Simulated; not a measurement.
# MnPt (P4/mmm): a series of runs

One crystal, MnPt, is run at these levels: PBE; tasks: single point.

Everything below comes from runs of the program. Logs are shortened: lines on timing, memory, paths and dates and some standing lists are left out, and cuts for length are marked.

## (1) Starting point

The structure is tetragonal, space group P4/mmm (No. 123). The conventional cell has a = 2.830 Å, b = 2.830 Å, c = 3.660 Å, α = 90.00°, β = 90.00°, γ = 90.00°. Around Pt (site symmetry 4/mmm) lie 8 Mn at 2.71 Å and 4 Pt at 2.83 Å. Mn (site symmetry 4/mmm) has 8 Pt at 2.71 Å and 4 Mn at 2.83 Å as nearest neighbours.

## (2) Single point, PBE, collinear spin, ferromagnetic start

input.yaml

```yaml
crystal:
  lattice:
    - [2.83, 0.0, 0.0]
    - [0.0, 2.83, 0.0]
    - [0.0, 0.0, 3.66]
  atoms:
    - { symbol: Pt, position: [0.5, 0.5, 0.5] }
    - { symbol: Mn, position: [0.0, 0.0, 0.0], spin: 4.0 }
hamiltonian:
  xc: pbe
  pseudopotentials: { kind: paw }
magnetization:
  spin_polarized: true
kpoints:
  mp_grid: { grid: [9, 9, 7] }
scf:
  occupations: { method: gaussian, width: 0.013 }
output:
  forces: true
  stress: true
  eigenvalues: true
  write_density: true
  write_potential: true
  elf: true
  volumetric_format: npy
```

Potentials or basis: built-in PAW.

Started as:

```bash
$ dft run input.yaml --threads 2 --pin off --max-ram 5632MiB --backend cpu --events-out ev --progress --plain --runs-dir out
```

Output:

```text
Warning: RAYON_NUM_THREADS=2 ignored (pool sized by the plan → 2); use --threads N
Engine: dft, aarch64-unknown-linux-gnu
Pseudopotentials: kind: paw
Pseudopotential: Pt, paw, valence charge 18, recommended cutoff 420 eV (normal), Pt.paw
Pseudopotential: Mn, paw, valence charge 15, recommended cutoff 420 eV (normal), Mn.paw
Functional definition: PBE
  parameter kappa = 0.804
  parameter beta = 0.06672455060314922
  exchange = pbe_x(kappa = kappa, mu = beta*pi^2/3)
  correlation = pbe_c(beta = beta)
Crystal: 2 atoms, lattice volume = 29.313 Å³
Basis set: ecut = 420 eV, 545 PW (Γ), exchange–correlation on 40×40×50 points (8 copies of the dense FFT grid, shifted against one another)
Bands: 23, of which v1, the nominal top of the filled ones, is band 17 counted from 1 (16 counted from 0)
Symmetry: 16 space group operations
Space group: P4/mmm (ITA 123), of the structure as read, at distance tolerance 3.1e-5 Å
Magnetic group: BNS 123.339 (UNI 999), of the structure as read, at distance tolerance 3.1e-5 Å
k-points: 60 of 567
Non-local potential: Pt, projectors of the file, l = 0: 3, l = 1: 2, l = 2: 2, l = 3: 1
Non-local potential: Mn, projectors of the file, l = 0: 3, l = 1: 2, l = 2: 3, l = 3: 1
PAW form: soft (Blöchl's): semilocal exchange-correlation on the pseudo side does not see the compensation charge
PAW one-centre angular grid: Pt, 590 points (default); XC on 64 Gauss nodes
PAW one-centre angular grid: Mn, 590 points (default); XC on 64 Gauss nodes
Initial density: superposition of atomic densities (chi_scale 0.1, normalization cell)
Starting moments: Σ|m| = 4 μB on 1 of 2 sites
Initial wavefunctions: pseudopotential atomic-orbital guess
Functional: x = pbe(κ = 0.804, μ = 0.2195149727645171), c = pbe(β = 0.06672455060314922)
SCF iter   1: F=—  HF=-16422.648404 eV  |F-HF|=—  |Δ(HF+E_count)|=         —  Δρ=6.47e-2 (↑4.37e-2 ↓6.47e-2)  dr2=4.26e0  dr2_m=9.37e-2  M=3.726 μB ∫|m|=3.778 μB  β_m=0.30  ethr=3.10e-3  ⟨swp⟩=4.8  Hψ=10313  notcnv=0
Mixer restart at iter 1: flushing history
preconditioner: auto → none  [metal: Δε(μ)=0.010 eV  Ē_g=8.887 eV  σ=0.013 eV  W_gap=0.39  n_scr=6 (ndim 8)  ℏωp=28.3 eV  f_vac=0.000  D(μ)=3.78/eV (n_scr^D=56)  sad-step TF]
SCF iter   2: F=—  HF=-16422.389385 eV  |F-HF|=—  |Δ(HF+E_count)|=   2.59e-1  Δρ=3.89e-2 (↑1.96e-2 ↓3.89e-2)  dr2=1.23e0  dr2_m=4.02e-2  M=3.967 μB ∫|m|=4.020 μB  β_m=0.45  ethr=3.10e-3  ⟨swp⟩=2.0  Hψ=4319  notcnv=0  defer=195
SCF iter   3: F=—  HF=-16422.425832 eV  |F-HF|=—  |Δ(HF+E_count)|=   3.64e-2  Δρ=1.33e-2 (↑1.33e-2 ↓1.11e-2)  dr2=2.25e-2  dr2_m=3.11e-2  M=4.169 μB ∫|m|=4.242 μB  β_m=0.63  ethr=3.10e-3  ⟨swp⟩=2.0  Hψ=4264  notcnv=0  defer=195
SCF iter   4: F=—  HF=-16422.451096 eV  |F-HF|=—  |Δ(HF+E_count)|=         —  Δρ=1.07e-2 (↑1.07e-2 ↓6.07e-3)  dr2=2.15e-2  dr2_m=1.45e-2  M=4.214 μB ∫|m|=4.299 μB  β_m=0.63  ethr=6.80e-5  ⟨swp⟩=2.2  Hψ=6062  notcnv=0  defer=178
Mixer restart at iter 4: flushing history
SCF iter   5: F=—  HF=-16422.466107 eV  |F-HF|=—  |Δ(HF+E_count)|=   1.50e-2  Δρ=1.03e-2 (↑1.03e-2 ↓3.13e-3)  dr2=5.08e-2  dr2_m=3.97e-3  M=4.135 μB ∫|m|=4.233 μB  β_m=0.48  ethr=6.53e-5  ⟨swp⟩=3.0  Hψ=5768  notcnv=0  defer=178
SCF iter   6: F=—  HF=-16422.454087 eV  |F-HF|=—  |Δ(HF+E_count)|=   1.20e-2  Δρ=2.72e-3 (↑2.72e-3 ↓1.99e-3)  dr2=1.50e-3  dr2_m=1.13e-3  M=4.182 μB ∫|m|=4.278 μB  β_m=0.53  ethr=6.53e-5  ⟨swp⟩=3.0  Hψ=5414  notcnv=0  defer=177
SCF iter   7: F=—  HF=-16422.455265 eV  |F-HF|=—  |Δ(HF+E_count)|=   1.18e-3  Δρ=7.37e-4 (↑4.75e-4 ↓7.37e-4)  dr2=9.63e-5  dr2_m=7.20e-5  M=4.165 μB ∫|m|=4.267 μB  β_m=0.77  ethr=4.55e-6  ⟨swp⟩=2.2  Hψ=4312  notcnv=0  defer=177
SCF iter   8: F=—  HF=-16422.455554 eV  |F-HF|=—  |Δ(HF+E_count)|=   2.88e-4  Δρ=8.67e-4 (↑8.67e-4 ↓4.66e-4)  dr2=6.66e-5  dr2_m=1.10e-4  M=4.144 μB ∫|m|=4.250 μB  β_m=0.77  ethr=2.92e-7  ⟨swp⟩=2.0  Hψ=4836  notcnv=0  defer=177
SCF iter   9: F=—  HF=-16422.455542 eV  |F-HF|=—  |Δ(HF+E_count)|=   1.19e-5  Δρ=6.56e-4 (↑6.56e-4 ↓5.68e-4)  dr2=7.04e-5  dr2_m=8.59e-5  M=4.140 μB ∫|m|=4.248 μB  β_m=0.59  ethr=2.02e-7  ⟨swp⟩=2.0  Hψ=4894  notcnv=0  defer=177
SCF iter  10: F=—  HF=-16422.455527 eV  |F-HF|=—  |Δ(HF+E_count)|=   1.51e-5  Δρ=2.66e-4 (↑2.34e-4 ↓2.66e-4)  dr2=8.41e-6  dr2_m=1.48e-5  M=4.140 μB ∫|m|=4.248 μB  β_m=0.65  ethr=2.02e-7  ⟨swp⟩=2.2  Hψ=3765  notcnv=0  defer=177
SCF iter  11: F=—  HF=-16422.455527 eV  |F-HF|=—  |Δ(HF+E_count)|=   3.50e-7  Δρ=4.39e-5 (↑3.31e-5 ↓4.39e-5)  dr2=6.34e-7  dr2_m=2.57e-7  M=4.142 μB ∫|m|=4.249 μB  β_m=0.82  ethr=2.55e-8  ⟨swp⟩=2.3  Hψ=3754  notcnv=0  defer=177
SCF iter  12: F=—  HF=-16422.455527 eV  |F-HF|=—  |Δ(HF+E_count)|=   4.19e-8  Δρ=3.09e-6 (↑3.09e-6 ↓1.88e-6)  dr2=2.75e-9  dr2_m=6.01e-10  M=4.142 μB ∫|m|=4.249 μB  β_m=0.83  ethr=1.92e-9  ⟨swp⟩=2.1  Hψ=3722  notcnv=0  defer=177
SCF iter  13: F=-16422.455527 eV  HF=-16422.455527 eV  |F-HF|=3.27e-11  |Δ(HF+E_count)|=  4.55e-10  Δρ=4.57e-7 (↑4.57e-7 ↓3.06e-7)  dr2=3.43e-11  dr2_m=2.99e-11  M=4.142 μB ∫|m|=4.249 μB  ethr=8.32e-12  ⟨swp⟩=8.0  Hψ=15758  notcnv=0
SCF 1 converged in 13 iterations: F = -16422.455527 eV  dr2 = 3.43e-11
SCF converged after 13 iterations
Magnetization: 4.1420 μB (18.5710 up, 14.4290 down)
Absolute magnetization: 4.2503 μB (∫|ρ↑−ρ↓|, with the PAW one-centre terms)
Spin contamination: 0.1047 ħ² per cell (⟨S²⟩ above its minimum at these occupations)
Per-site moments (μB) at R_I (Å): [(0.36194203904873107, 1.1185787683205417), (3.715426918552759, 1.1185787683205417)]
Free energy (F): -16422.455527 eV
Harris-Foulkes:  -16422.455527 eV  (|F-HF|=3.27e-11)
Internal energy: -16422.455340 eV  (E = F + TS)
E sigma→0 (E₀):  -16422.455433 eV
Entropy (-TS):   -0.000187 eV (-0.094 meV/atom)
Fermi energy:    19.422290 eV
--- Per-component energies (eV) ---
  E_band       = -370.131312
  E_kinetic    = 939.578417
  E_local      = -3342.905391  (includes V_loc(G=0)·N_el)
  E_nonlocal   = 446.592103
  E_hartree    = 1313.234635
  E_xc         = -375.015355
  E_vxc        = -447.704120  (∫ρ·V_xc dr)
  E_paw        = -10757.394188  (= ΣΔE_a)
  E_vpaw       = -592.162111  (= ΣTr[D̂ρ^β])
  E_aug_tail   = 0.000181  (compensation charges beyond the density's cutoff)
  E_ewald      = -4646.545741
  E_smearing   = -0.000187  (= −TS)
  E_closure    = 0.000000  (closes the sum)
  Σ components = -16422.455527   (vs F -16422.455527, Δ=0.00e0)
--- Forces (eV/Å), atoms counted from 1 ---
  atom   1  Pt     0.00000000    -0.00000000     0.00000000
  atom   2  Mn    -0.00000000    -0.00000000     0.00000000
  max |Σ_I F_I| component: 5.62e-29 eV/Å
--- Stress (GPa, compression-positive) ---
        5.535377       0.000000       0.000000
        0.000000       5.535377       0.000000
        0.000000       0.000000       1.630418
  P = ⅓ Tr σ = 4.2337 GPa (42.337 kbar)
--- Band table (eV; the first three rows and the last of 120) ---
  k-point 0 ↑: bands = ["-79.0663", "-61.5880", "-33.3077", "-33.2289", "-33.2289", "-30.2984", "-30.2984", "-30.2721", "10.1305", "13.3882", "13.5591", "16.1541", "16.1541", "16.7973", "17.4388", "18.0851", "18.9904", "19.3350", "19.3350", "22.3429", "29.6947", "29.8786", "29.8786"]
  k-point 1 ↑: bands = ["-79.0663", "-61.5880", "-33.3076", "-33.2285", "-33.2285", "-30.2990", "-30.2990", "-30.2753", "10.4001", "13.5020", "13.6544", "16.2488", "16.2488", "16.6524", "17.5058", "17.9767", "18.9103", "19.0699", "19.0699", "21.1223", "30.4495", "30.4495", "31.2220"]
  k-point 2 ↑: bands = ["-79.0663", "-61.5880", "-33.3072", "-33.2273", "-33.2273", "-30.3003", "-30.3003", "-30.2826", "11.1424", "13.7592", "13.9073", "16.2902", "16.5314", "16.5314", "17.6855", "17.6936", "18.4403", "18.4403", "18.6932", "19.0053", "31.9683", "31.9683", "33.9640"]
  k-point 59 ↓: bands = ["-78.8144", "-57.5020", "-33.1148", "-33.1144", "-32.9893", "-26.3967", "-26.3965", "-26.3082", "14.1487", "14.9745", "15.0448", "17.2241", "18.4204", "18.5264", "18.7257", "20.0707", "21.5748", "22.3939", "25.3498", "26.9985", "27.0108", "28.1724", "28.8978"]
```

rho_z.tsv:

```text
# z_ang	rho[e/angstrom^3]	rho_spin[e/angstrom^3]
# format = dft-planar-average/11
# lattice	2.830000000	0.000000000	0.000000000
# lattice	0.000000000	2.830000000	0.000000000
# lattice	0.000000000	0.000000000	3.660000000
# sites	2
# site	78	1.415000000	1.415000000	1.830000000
# site	25	0.000000000	0.000000000	0.000000000
0.000000	2.159192e0	5.875230e-1
0.146400	1.940358e0	5.156231e-1
0.292800	1.423837e0	3.592663e-1
0.439200	8.949329e-1	2.145096e-1
0.585600	5.456904e-1	1.184811e-1
0.732000	3.970843e-1	6.318124e-2
[... 17 lines left out ...]
3.367200	1.423837e0	3.592663e-1
3.513600	1.940358e0	5.156231e-1
```

Run time: 4.9 s. Hardware: 2 threads of Arm Neoverse V1, shared host; peak memory 0.36 GiB.

What came out:

```
Free energy            : -16422.4555 eV
Pressure               : 4.2 GPa
Band gap on the k mesh : none (metal or under the smearing width)
Net moment             : 4.14 μB per cell
Absolute moment        : 4.25 μB per cell
Site moments           : Pt +0.36; Mn +3.72 μB
```

Levels at points of the mesh, in eV from the Fermi level:
Spin up:
```
           k point  band 17  band 18  band 19  band 20  band 21  band 22
(0.00, 0.00, 0.00)    -0.43    -0.09    -0.09     2.92    10.27    10.46
```
Spin down:
| k point | band 12 | band 13 | band 14 | band 15 | band 16 | band 17 |
| --- | --- | --- | --- | --- | --- | --- |
| (0.00, 0.00, 0.00) | -2.31 | -2.31 | -1.05 | 0.49 | 1.70 | 2.53 |

Spin-orbit coupling is left out, which matters for the levels of Pt.

## (3) Single point, PBE, collinear spin, ferromagnetic start

Changes to input.yaml since step 2:

```diff
@@ -16,3 +16,3 @@
 scf:
-  occupations: { method: gaussian, width: 0.013 }
+  occupations: { method: gaussian, width: 0.014 }
 output:
```

Potentials or basis: built-in PAW.

Started as:

```bash
$ dft run input.yaml --threads 2 --pin off --max-ram 5632MiB --backend cpu --events-out ev --progress --plain --runs-dir out
```

It took 4.9 s on 2 threads of Arm Neoverse V1, shared host; peak memory 0.36 GiB.

It converged, with:

* Free energy: -16422.4555 eV
* Pressure: 4.3 GPa
* Band gap on the k mesh: none (metal or under the smearing width)
* Net moment: 4.14 μB per cell
* Absolute moment: 4.25 μB per cell
* Site moments: Pt +0.36; Mn +3.72 μB

Stress tensor (GPa, compression positive):
```
5.59 0.00 0.00
0.00 5.59 0.00
0.00 0.00 1.62
```

Levels at points of the mesh, in eV from the Fermi level:
Spin up:
```csv
k point,band 17,band 18,band 19,band 20,band 21,band 22
"(0.00, 0.00, 0.00)",-0.43,-0.09,-0.09,2.92,10.27,10.46
```
Spin down:
| k point | band 10 | band 11 | band 12 | band 13 | band 14 | band 15 | band 16 | band 17 | band 18 | band 19 |
| --- | --- | --- | --- | --- | --- | --- | --- | --- | --- | --- |
| (0.00, 0.00, 0.00) | -5.33 | -5.30 | -2.31 | -2.31 | -1.05 | 0.49 | 1.70 | 2.53 | 2.63 | 2.63 |

The run has no spin-orbit coupling, so splittings on Pt are missing.

(Continued in part 2 of 2.)
